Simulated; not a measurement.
Energy landscape near a MgZnO$_{2}$ structure

The calculation used DFT PBEsol, scalar-relativistic, plane waves, PAW.

Settings: cutoff 420 eV, Γ-centred mesh 12×12×12 on the computed 4-atom cell, Gaussian smearing of 0.02 eV; no spin polarisation.

Reference cell:

```
CELL_PARAMETERS angstrom
1.52181 0.87862 4.94647
-1.52181 0.87862 4.94647
0.00000 -1.75724 4.94647
ATOMIC_POSITIONS crystal
Mg 0.00000 0.00000 0.00000
Zn 0.50000 0.50000 0.50000
O 0.25291 0.25291 0.25291
O 0.74709 0.74709 0.74709
```

Each variant moves atoms of this cell by the vectors given, if any (Å), and then applies a symmetric strain (tensor components, Cartesian axes). The reference cell isn't relaxed at this level. Energies are per atom at zero smearing, counted from the lowest variant. Pressure is positive in compression.

1. strain (xx yy zz yz xz xy, %) 3.44 3.44 -2.56 0.00 0.00 0.00; moves: O3 (0.000, 0.000, -0.141); O4 (0.000, 0.000, 0.141)
2. strain (xx yy zz yz xz xy, %) -2.08 -3.58 -2.08 -0.50 -0.71 -0.28; moves: Mg1 (0.027, -0.109, 0.068); Zn2 (0.098, 0.016, -0.134); O3 (-0.127, 0.090, -0.064); O4 (0.002, 0.002, 0.129)
3. strain (xx yy zz yz xz xy, %) -1.06 -1.06 4.94 0.00 0.00 0.00; moves: O3 (0.000, 0.000, 0.042); O4 (0.000, 0.000, -0.042)
4. strain (xx yy zz yz xz xy, %) -2.65 -0.92 -2.36 -3.46 6.00 1.49; moves: O3 (0.070, -0.040, -0.027); O4 (-0.070, 0.040, 0.027)
5. strain (xx yy zz yz xz xy, %) 3.48 3.29 0.38 0.06 -0.10 -0.17; moves: O3 (-0.149, 0.086, -0.309); O4 (0.149, -0.086, 0.309)
6. strain (xx yy zz yz xz xy, %) -5.97 -5.97 0.03 0.00 0.00 0.00; moves: Mg1 (0.000, 0.000, -0.039); Zn2 (0.000, 0.000, 0.127); O3 (0.000, 0.000, -0.140); O4 (0.000, 0.000, 0.052)
7. no strain; moves: Mg1 (-0.028, 0.017, -0.031)
8. strain (xx yy zz yz xz xy, %) -1.93 -1.93 -4.93 0.00 0.00 0.00; moves: O3 (0.000, 0.000, 0.085); O4 (0.000, 0.000, -0.085)

```csv
variant,ΔE (meV/atom),P (GPa),largest force (eV/Å),gap on mesh (eV),space group
1,80.9,-9.75,1.58,1.93,R-3m
2,130.9,13.62,2.80,2.23,P1
3,40.3,-10.07,0.80,1.95,R-3m
4,45.7,10.26,0.76,2.75,C2/m
5,353.4,-3.21,4.09,0.69,C2/m
6,155.6,21.83,3.09,2.59,R3m
7,?,?,?,?,?
8,?,?,?,?,?
```

**Question.** Give the withheld rows.

**Answer.**
| variant | ΔE (meV/atom) | P (GPa) | largest force (eV/Å) | gap on mesh (eV) | space group |
| --- | --- | --- | --- | --- | --- |
| 7 | 0.0 | -6.40 | 0.40 | 2.29 | P1 |
| 8 | 43.6 | 9.40 | 1.71 | 2.73 | R-3m |

Time and hardware: 8 timed runs behind this (PBEsol single point; inputs of 4 atoms) took 5.6 to 50 s of wall time each (median 10 s), on one thread (processor not recorded). Launch command: `dft run input.yaml --threads 1 --pin off --max-ram 1331MiB --backend cpu --events-out ev --progress --plain --runs-dir out`. The program was a development build.
